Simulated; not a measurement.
Al4C3: Al-27 NMR of the central transition

Cell: an entry of the Crystallography Open Database (COD), ions relaxed with PBE at fixed cell.

```cif
data_Al4C3
_symmetry_space_group_name_H-M 'R-3m:H'
_symmetry_Int_Tables_number 166
_cell_length_a 3.3290
_cell_length_b 3.3290
_cell_length_c 24.9800
_cell_angle_alpha 90.000
_cell_angle_beta 90.000
_cell_angle_gamma 120.000
loop_
_atom_site_label
_atom_site_type_symbol
_atom_site_symmetry_multiplicity
_atom_site_Wyckoff_symbol
_atom_site_fract_x
_atom_site_fract_y
_atom_site_fract_z
Al1 Al 6 c 0.0000 0.0000 0.1299
Al3 Al 6 c 0.0000 0.0000 0.2935
C5 C 6 c 0.0000 0.0000 0.2168
C7 C 3 a 0.0000 0.0000 0.0000
```

One atom of each set is listed; the run and its k-mesh use a cell of 7 atoms with edges of 8.55, 8.55, 8.55 Å.

Level of theory: DFT, PBE, plane waves and PAW, scalar-relativistic, 420 eV cutoff, Γ-centred 11×11×11 k-points, Fermi–Dirac smearing 0.01 eV.

Al-27 has I = 5/2 and Q = 146.6 mb (Pyykkö 2018); at 28.2 T its Larmor frequency is ν₀ = 313.1 MHz. Only the quadrupole interaction is simulated: positions count from each site's isotropic chemical shift, and J coupling is left out, as are shift anisotropy and dipolar coupling, which fast spinning averages.

Task: Give C_Q, η, the quadrupolar product P_Q = |C_Q|(1 + η²/3)^½, the second-order isotropic shift and the breadth of the pattern (fast magic-angle spinning) for each Al site.

Result: 

```csv
site,first shell,C_Q (MHz),η,P_Q (MHz),δ_QIS (ppm),breadth (kHz)
Al1,4 C at 1.95–2.17 Å; also 1 C at 3.24 Å,16.8,0.00,16.8,-17.3,11.6
Al3,4 C at 1.92–2.16 Å,-14.0,0.00,14.0,-12.0,8.08
```

δ_QIS = −(ν_Q²/30ν₀²)[I(I+1) − 3/4](1 + η²/3) × 10⁶ ppm with ν_Q = 3|C_Q|/[2I(2I−1)]; it falls as 1/B₀² in ppm, and the breadth as 1/B₀ in kHz.

An axis of threefold or higher order runs through Al1 and Al3, so V_zz lies along it and η is zero.

Run time: the run behind this (7 atoms in its input) needed 36 s on one thread of Arm Neoverse V2, with a peak memory of 0.49 GiB. Launch command: `dft run input.yaml --threads 1 --pin off --max-ram 3072MiB --backend cpu --events-out ev --progress --plain --runs-dir out`. The host was shared, so the time is rough. The program was a development build.
